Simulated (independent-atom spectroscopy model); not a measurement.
## LiSi: photoelectron survey

Material: LiSi, density 1.853 g/cm³ (from a cell in the Crystallography Open Database). Simulated without chemical shifts from Dirac-Slater cross sections, dipole angular factors and TPP-2M paths; analyser transmission is flat. The TPP-2M gap parameter is set to 0, which shortens the paths if the solid is an insulator. At this photon energy non-dipole terms are ignored and TPP-2M is extrapolated. Listed are full shells bound by more than 14 eV, with kinetic energy above 150 eV and area above 1 % of the strongest (a doublet is listed only if both partners pass the cuts on binding and kinetic energy, and then whole if its stronger partner passes 1 %); Auger lines and the 2s levels of N, O and F are left out, and shallow levels are bands in real solids.

Input settings:

```yaml
task: "xps"
elements: ["Li", "Si"]
counts: [1, 1]
density: 1.853   # g/cm^3
photon_energy: 9251.7   # eV
source_analyser_angle: 45   # deg
valence_electrons: 5
tpp_gap_parameter: 0.0   # eV
```

Conditions: photon energy 9251.7 eV, 45° between source and analyser.

```
binding energy (eV)  assignment  relative intensity
              149.7       Si 2s                 7.7
             1839.0       Si 1s               100.0
```

No peak is listed for Li: its lines are not excited, lie outside the range or fall under the cut.
